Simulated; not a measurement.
## Ga18N17O: frames of a relaxation, O_N, charge +0, atoms relaxed at the host's cell

Computed with a plane-wave PAW code (scalar-relativistic, PAW set soft_2): PBE, collinear spin, 420 eV cutoff, k-mesh 2×2×2 shifted by half a step.

Positions in Å and forces in eV/Å; free energies count from the last frame.

```
36
Lattice="4.828 2.787 5.243 -4.828 2.787 5.243 0.000 -5.574 5.243" Properties=species:S:1:pos:R:3:forces:R:3 pbc="T T T" step=1 dE=0.190eV
Ga    0.000   -1.858    7.860    0.000    0.000   -1.367
Ga   -1.609    0.929    7.860   -0.091    0.057   -0.022
Ga    3.218   -1.858    7.860    0.094    0.051   -0.022
Ga    1.609    0.929    2.617    0.003   -0.107   -0.022
Ga    1.609    0.929    7.860    0.091    0.057   -0.022
Ga   -3.218   -1.858    7.860   -0.094    0.051   -0.022
Ga    0.000    3.716    7.860    0.000    0.000    0.189
Ga    0.000   -1.858    2.617    0.000    0.000   -0.009
Ga   -1.609    0.929    2.617   -0.003   -0.107   -0.022
Ga   -1.609   -0.929   10.482   -1.116    0.644    0.465
Ga    1.609   -0.929    5.239   -0.103   -0.059   -0.025
Ga    1.609   -0.929   10.482    1.116    0.644    0.465
Ga    0.000    1.858    5.239    0.000   -1.288    0.465
Ga    0.000    1.858   10.482    0.000    0.082    0.080
Ga    0.000   -3.716    5.239    0.000    0.119   -0.025
Ga    3.218    1.858    5.239    0.071   -0.041    0.080
Ga   -1.609   -0.929    5.239    0.103   -0.059   -0.025
Ga   -3.218    1.858    5.239   -0.071   -0.041    0.080
O     0.000   -1.858    9.835    0.000    0.000   -0.054
N    -1.609    0.929    9.835    0.150   -0.199   -0.041
N     3.218   -1.858    9.835   -0.247   -0.030   -0.041
N     1.609    0.929    4.592   -0.097    0.229   -0.041
N     1.609    0.929    9.835   -0.150   -0.199   -0.041
N    -3.218   -1.858    9.835    0.247   -0.030   -0.041
N     0.000    3.716    9.835    0.000    0.000   -0.071
N     0.000   -1.858    4.592    0.000    0.000    0.022
N    -1.609    0.929    4.592    0.097    0.229   -0.041
N    -1.609   -0.929    7.214    0.094   -0.054    0.209
N    -3.218    1.858    7.214    0.012    0.007    0.004
N     1.609   -0.929    7.214   -0.094   -0.054    0.209
N     0.000   -3.716    7.214    0.000    0.109    0.209
N     0.000    1.858    7.214    0.000    0.133   -0.176
N     0.000    1.858   12.457    0.000   -0.014    0.004
N    -1.609   -0.929   12.457    0.115   -0.067   -0.176
N     3.218    1.858    7.214   -0.012    0.007    0.004
N     1.609   -0.929   12.457   -0.115   -0.067   -0.176
```

```
36
Lattice="4.828 2.787 5.243 -4.828 2.787 5.243 0.000 -5.574 5.243" Properties=species:S:1:pos:R:3:forces:R:3 pbc="T T T" step=2 dE=0.040eV
Ga    0.000   -1.858    7.815    0.000    0.000   -0.569
Ga   -1.612    0.933    7.859   -0.032    0.004    0.025
Ga    3.223   -1.858    7.859    0.020    0.026    0.025
Ga    1.611    0.925    2.615   -0.012   -0.030    0.025
Ga    1.612    0.933    7.859    0.032    0.004    0.025
Ga   -3.223   -1.858    7.859   -0.020    0.026    0.025
Ga    0.000    3.716    7.871    0.000    0.000    0.024
Ga    0.000   -1.858    2.620    0.000    0.000   -0.024
Ga   -1.611    0.925    2.615    0.012   -0.030    0.025
Ga   -1.640   -0.912   10.494   -0.470    0.271    0.197
Ga    1.609   -0.929    5.236    0.004    0.002   -0.033
Ga    1.640   -0.912   10.494    0.470    0.271    0.197
Ga    0.000    1.823    5.250    0.000   -0.542    0.197
Ga    0.000    1.862   10.487    0.000    0.015    0.031
Ga    0.000   -3.717    5.236    0.000   -0.005   -0.033
Ga    3.222    1.856    5.244    0.013   -0.008    0.031
Ga   -1.609   -0.929    5.236   -0.004    0.002   -0.033
Ga   -3.222    1.856    5.244   -0.013   -0.008    0.031
O     0.000   -1.858    9.829    0.000    0.000   -0.016
N    -1.605    0.933    9.832    0.051   -0.154    0.001
N     3.220   -1.863    9.832   -0.159    0.032    0.001
N     1.614    0.931    4.589   -0.108    0.122    0.001
N     1.605    0.933    9.832   -0.051   -0.154    0.001
N    -3.220   -1.863    9.832    0.159    0.032    0.001
N     0.000    3.716    9.840    0.000    0.000   -0.066
N     0.000   -1.858    4.594    0.000    0.000    0.035
N    -1.614    0.931    4.589    0.108    0.122    0.001
N    -1.615   -0.925    7.214    0.109   -0.063    0.103
N    -3.221    1.857    7.216    0.017    0.010   -0.003
N     1.615   -0.925    7.214   -0.109   -0.063    0.103
N     0.000   -3.723    7.214    0.000    0.126    0.103
N     0.000    1.862    7.217    0.000    0.045   -0.143
N     0.000    1.861   12.459    0.000   -0.019   -0.003
N    -1.606   -0.931   12.460    0.039   -0.022   -0.143
N     3.221    1.857    7.216   -0.017    0.010   -0.003
N     1.606   -0.931   12.460   -0.039   -0.022   -0.143
```

```
36
Lattice="4.828 2.787 5.243 -4.828 2.787 5.243 0.000 -5.574 5.243" Properties=species:S:1:pos:R:3:forces:R:3 pbc="T T T" step=4 dE=0.000eV
Ga    0.000   -1.858    7.782    0.000    0.000   -0.011
Ga   -1.612    0.932    7.861    0.002   -0.004    0.001
Ga    3.222   -1.857    7.861   -0.004    0.000    0.001
Ga    1.610    0.925    2.618   -0.002    0.004    0.001
Ga    1.612    0.932    7.861   -0.002   -0.004    0.001
Ga   -3.222   -1.857    7.861    0.004    0.000    0.001
Ga    0.000    3.716    7.863    0.000    0.000   -0.003
Ga    0.000   -1.858    2.621    0.000    0.000    0.003
Ga   -1.610    0.925    2.618    0.002    0.004    0.001
Ga   -1.663   -0.898   10.505    0.003   -0.002    0.000
Ga    1.613   -0.927    5.232    0.000    0.000    0.001
Ga    1.663   -0.898   10.505   -0.003   -0.002    0.000
Ga    0.000    1.796    5.262    0.000    0.003    0.000
Ga    0.000    1.863   10.489    0.000    0.000    0.001
Ga    0.000   -3.721    5.232    0.000    0.000    0.001
Ga    3.223    1.856    5.246    0.000    0.000    0.001
Ga   -1.613   -0.927    5.232    0.000    0.000    0.001
Ga   -3.223    1.856    5.246    0.000    0.000    0.001
O     0.000   -1.858    9.828    0.000    0.000    0.011
N    -1.602    0.928    9.832    0.000    0.001   -0.002
N     3.214   -1.864    9.832    0.001   -0.001   -0.002
N     1.612    0.936    4.589    0.001    0.000   -0.002
N     1.602    0.928    9.832    0.000    0.001   -0.002
N    -3.214   -1.864    9.832   -0.001   -0.001   -0.002
N     0.000    3.716    9.832    0.000    0.000    0.000
N     0.000   -1.858    4.598    0.000    0.000    0.002
N    -1.612    0.936    4.589   -0.001    0.000   -0.002
N    -1.613   -0.927    7.215    0.001   -0.001    0.001
N    -3.220    1.857    7.218    0.002    0.001   -0.003
N     1.613   -0.927    7.215   -0.001   -0.001    0.001
N     0.000   -3.721    7.215    0.000    0.001    0.001
N     0.000    1.861    7.214    0.000    0.000   -0.001
N     0.000    1.860   12.461    0.000   -0.002   -0.003
N    -1.607   -0.931   12.457    0.000    0.000   -0.001
N     3.220    1.857    7.218   -0.002    0.001   -0.003
N     1.607   -0.931   12.457    0.000    0.000   -0.001
```

Caveats: a carrier lies in a band of the host or at its edge, so the energy may hold band filling.

Run times: 5 timed runs behind this took 1.8 to 54 s of wall time each (median 6.7 s), on 8 threads of Arm Neoverse V1. Of these: PBE single point (36 atoms), 5.8 s; PBE cell relaxation (4 atoms), 6.7 s; PBE phonon run, 19 s; PBE relaxation (36 atoms), 54 s. Launch command: `dft run input.yaml --threads 8 --pin off --max-ram 16384MiB --backend cpu --events-out ev --progress --plain --runs-dir out`. The times give a sense of scale, and aren't a controlled comparison. The machines were shared, so the times are rough. The program was a development build.
